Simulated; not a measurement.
# Ti3AlC2: strain energy, fitted

Ti3AlC2, P6_3/mmc, a = 3.069 Å, c = 18.632 Å. The structure is a COD entry; whether it is the stable form wasn't checked. The program: r2SCAN, PAW, 500 eV, Γ-centred 12×12×2 mesh on 12 atoms, Gaussian smearing 0.10 eV; no spin polarisation. Series: uniaxial strain along a, with b, c and atoms relaxed; x is the strain in per cent. y is the free energy over the unstrained cell, V0 = 12.665 Å³/atom.

```
x (%) y (meV/atom)
 -2.0          5.74
 -1.0             ?
  0.0          0.00
  1.0          1.36
  2.0          5.32
```

Problem. Fit y = c2 x² + c3 x³ to the other rows, turn c2 into a modulus, and predict the missing energy.

Solution. Least squares on the rows shown. y = 1.383 x² − 0.02622 x³. In eV per unit strain² c2 is 13.83; this is Young's modulus along the axis (E = ½ Y V0 ε²): 2 × 13.83 × 160.2 / (12.665) = 350 GPa. At x = -1.0 the fit asked for gives 1.41 meV/atom. The run gave 1.41 meV/atom, the same to the digits shown.

Run times: 5 of the runs behind this (inputs of 12 atoms) took 18 s to 2.8 min of wall time each (median 2.6 min), on 2 threads of Arm Neoverse V2 or Intel Xeon 6975P-C (Granite Rapids). The hosts were shared with other jobs. The program was a development build.
